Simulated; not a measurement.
# BW2 (I4/mcm): further runs, part 2 of 2

## 4. Band structure, PBEsol

input.yaml reads:

```yaml
crystal:
  lattice:
    - [-2.784, 2.784, 2.372]
    - [2.784, -2.784, 2.372]
    - [2.784, 2.784, -2.372]
  atoms:
    - { symbol: W, position: [0.8308, 0.6692, 0.5] }
    - { symbol: W, position: [0.3308, 0.8308, 0.1616] }
    - { symbol: W, position: [0.1692, 0.3308, 0.5] }
    - { symbol: W, position: [0.6692, 0.1692, 0.8384] }
    - { symbol: B, position: [0.75, 0.75, 0.0] }
    - { symbol: B, position: [0.25, 0.25, 0.0] }
hamiltonian:
  xc: pbesol
  pseudopotentials: { kind: paw }
kpoints:
  mp_grid: { grid: [5, 5, 5] }
  band_path:
    path:
      - [[0.0, 0.0, 0.0], [0.0, 0.0, 0.5], [-0.5, 0.5, 0.5], [0.0, 0.0, 0.0], [0.4314808966, 0.4314808966, -0.4314808966], [0.25, 0.25, 0.25], [0.0, 0.5, 0.0], [-0.4314808966, 0.5685191034, 0.4314808966], [-0.5, 0.5, 0.5]]
      - [[0.0, 0.0, 0.5], [0.25, 0.25, 0.25]]
    npoints: 14
scf:
  occupations: { method: fermi_dirac, width: 0.05 }
  n_extra_bands: 15
output:
  forces: true
  stress: true
  eigenvalues: true
  fatbands: false
```

Potentials or basis: built-in PAW.

Run with:

```console
> dft run input.yaml --threads 2 --pin off --max-ram 5632MiB --backend cpu --events-out ev --progress --plain --runs-dir out
```

Output:

```text
Warning: RAYON_NUM_THREADS=2 ignored (pool sized by the plan → 2); use --threads N
scf.n_extra_bands = 15 over 31 filled bands (N_el = 62.0): the run solves 46 bands
Engine: dft, aarch64-unknown-linux-gnu
Pseudopotentials: kind: paw
Pseudopotential: W, paw, valence charge 14, recommended cutoff 420 eV (normal), W.paw
Pseudopotential: B, paw, valence charge 3, recommended cutoff 420 eV (normal), B.paw
Functional definition: PBEsol
  exchange = pbesol_x
  correlation = pbesol_c
Crystal: 6 atoms, lattice volume = 73.538 Å³
Basis set: ecut = 420 eV, 1463 PW (Γ), exchange–correlation on 64×64×64 points (8 copies of the dense FFT grid, shifted against one another)
Bands: 46, of which v1, the nominal top of the filled ones, is band 31 counted from 1 (30 counted from 0)
Symmetry: 16 space group operations
[... 48 lines left out ...]
  atom   3  W      0.11032765    -0.11032765    -0.00000000
  atom   4  W     -0.11032765    -0.11032765     0.00000000
  atom   5  B      0.00000000    -0.00000000     0.00000000
  atom   6  B      0.00000000     0.00000000     0.00000000
  max |Σ_I F_I| component: 6.94e-17 eV/Å
--- Stress (GPa, compression-positive) ---
       -3.867908       0.000000       0.000000
        0.000000      -3.867908       0.000000
        0.000000       0.000000      -2.374847
  P = ⅓ Tr σ = -3.3702 GPa (-33.702 kbar)
--- Band table (eV; the first three rows and the last of 18) ---
  k-point 0: bands = ["-52.4696", "-52.3840", "-52.3105", "-52.3105", "-17.0647", "-17.0392", "-17.0392", "-16.9673", "-16.9673", "-16.8426", "-16.7853", "-16.5321", "-16.4638", "-16.1544", "-16.1247", "-16.1247", "9.3179", "13.3032", "15.6391", "16.8541", "16.8541", "16.9986", "17.2983", "18.0925", "18.0925", "18.3398", "18.3398", "18.8445", "20.1384", "20.5126", "21.6279", "22.3512", "22.3512", "23.0149", "24.0045", "24.0045", "25.0235", "27.2884", "27.2884", "27.4106", "27.4472", "27.5910", "27.5910", "27.9647", "28.9615", "29.1490"]
  k-point 1: bands = ["-52.4581", "-52.3857", "-52.3206", "-52.3105", "-17.0814", "-17.0744", "-17.0398", "-16.9628", "-16.9511", "-16.7858", "-16.7097", "-16.5855", "-16.4054", "-16.2174", "-16.1678", "-16.1315", "9.7889", "13.5995", "14.9515", "16.0151", "16.9857", "17.4806", "17.5737", "17.8364", "17.9186", "18.1364", "18.4808", "18.6288", "20.3978", "20.6897", "21.5505", "21.5700", "21.6857", "23.7967", "24.1209", "24.9224", "25.2775", "25.9679", "26.6586", "26.7128", "26.8996", "27.4382", "28.0324", "28.9562", "29.0173", "29.1847"]
  k-point 2: bands = ["-52.4351", "-52.3866", "-52.3430", "-52.3106", "-17.1389", "-17.0407", "-16.9890", "-16.9346", "-16.8957", "-16.7759", "-16.7147", "-16.6444", "-16.3309", "-16.2985", "-16.2125", "-16.1482", "10.8716", "13.8542", "14.3033", "15.3768", "16.4336", "16.7534", "17.3267", "17.6947", "17.9079", "18.1745", "18.7357", "19.2276", "20.5917", "20.9039", "21.1171", "21.6786", "21.6918", "22.9952", "24.3477", "25.4867", "25.5410", "25.8013", "26.0054", "26.2782", "26.6618", "26.7665", "28.1505", "29.2533", "29.3267", "30.5876"]
  k-point 17: bands = ["-52.3987", "-52.3874", "-52.3553", "-52.3342", "-17.3250", "-17.1340", "-17.0569", "-16.8695", "-16.8692", "-16.7453", "-16.5355", "-16.5009", "-16.2995", "-16.2862", "-16.2579", "-16.2314", "12.1393", "13.9005", "14.6597", "14.6772", "15.3815", "16.6119", "17.2828", "17.8808", "18.0726", "18.8403", "18.8615", "19.0687", "19.8077", "20.5234", "20.9377", "21.5803", "22.3240", "22.4956", "23.0543", "23.4828", "24.4270", "24.6944", "24.7648", "25.7485", "27.2398", "28.2184", "28.2787", "30.1505", "30.8753", "31.4360"]
```

bands.tsv:

```text
[... 147 lines left out ...]
6.948002	-73.971319	-73.971319	-73.930229	-73.930229	-38.647483	-38.647483	-38.583973	-38.583973	-38.326955	-38.326955	-38.186071	-38.186071	-38.076675	-38.076675	-37.734049	-37.734049	-9.571788	-9.571788	-6.514776	-6.514776	-4.349347	-4.349347	-3.839105	-3.839105	-3.209004	-3.209004	-3.182739	-3.182739	-2.038348	-2.038348	0.128760	0.128760	1.503169	1.503169	2.624955	2.624955	3.850041	3.850041	4.398772	4.398772	4.892442	4.892442	6.704152	6.704152	8.171896	8.171896
```

It took 11 s on 2 threads of Arm Neoverse N1, shared host; peak memory 0.44 GiB.

What came out:

```
Free energy            : -41333.4246 eV
Pressure               : -3.4 GPa
Largest force          : 0.156 eV/Å
Band gap on the k mesh : none (metal or under the smearing width)
```

Forces in eV/Å, atoms in the order of the input:
```
W   -0.110  0.110  0.000
W    0.110  0.110  0.000
W    0.110 -0.110  0.000
W   -0.110 -0.110  0.000
B    0.000  0.000  0.000
B    0.000  0.000  0.000
```

Stress tensor (GPa, compression positive):
```
-3.87  0.00  0.00
 0.00 -3.87  0.00
 0.00  0.00 -2.37
```

Levels at the corners of the path, in eV from the Fermi level:
```tsv
point	band 28	band 29	band 30	band 31	band 32	band 33	band 34	band 35
Γ	-2.74	-1.44	-1.07	0.05	0.77	0.77	1.43	2.42
X	-2.20	-1.20	-0.52	-0.51	0.37	0.42	0.76	2.84
M	-1.88	-1.88	-1.84	-1.04	0.07	0.07	0.20	1.48
Γ	-2.74	-1.44	-1.07	0.05	0.77	0.77	1.43	2.42
Z	-1.85	-1.85	-1.30	-0.88	-0.33	-0.33	0.60	0.96
P	-3.18	-2.04	-2.04	0.13	0.13	1.50	1.50	2.62
N	-2.90	-1.68	-1.68	0.32	0.32	1.96	1.96	2.55
Z1	-1.85	-1.85	-1.30	-0.88	-0.33	-0.33	0.60	0.96
M	-1.88	-1.88	-1.84	-1.04	0.07	0.07	0.20	1.48
X	-2.20	-1.20	-0.52	-0.51	0.37	0.42	0.76	2.84
P	-3.18	-2.04	-2.04	0.13	0.13	1.50	1.50	2.62
```

Caveat: spin-orbit coupling is left out, which moves the levels of the heavy elements; the PAW data sets come from PBE, with cores solved anew for the run's functional, which leaves a small shift of forces and pressure.

## 5. The runs side by side

| level | gap on the mesh (eV) | pressure (GPa) | largest force (eV/Å) |
| --- | --- | --- | --- |
| LDA | none | -9.2 | 0.12 |
| PBE | none | 4.8 | 0.15 |
| PBEsol | none | -3.4 | 0.16 |

Alike in all rows: task band structure; potentials or basis built-in PAW; no spin polarisation; cell as given; k mesh 5 × 5 × 5; cutoff (eV) 420; smearing fermi-dirac 0.05 eV.

Every run on the cell as given and a fine mesh finds a metal. The pressure there spans -9.2 GPa (LDA) to 4.8 GPa (PBE); a positive pressure means that this level wants a larger cell, a negative one a smaller.

Caveats: spin-orbit coupling is left out, which moves the levels of the heavy elements; the PAW data sets come from PBE, with cores solved anew for the run's functional, which leaves a small shift of forces and pressure (some runs).

Total energies depend on the potentials used, so only differences within one code and one set of settings carry meaning.
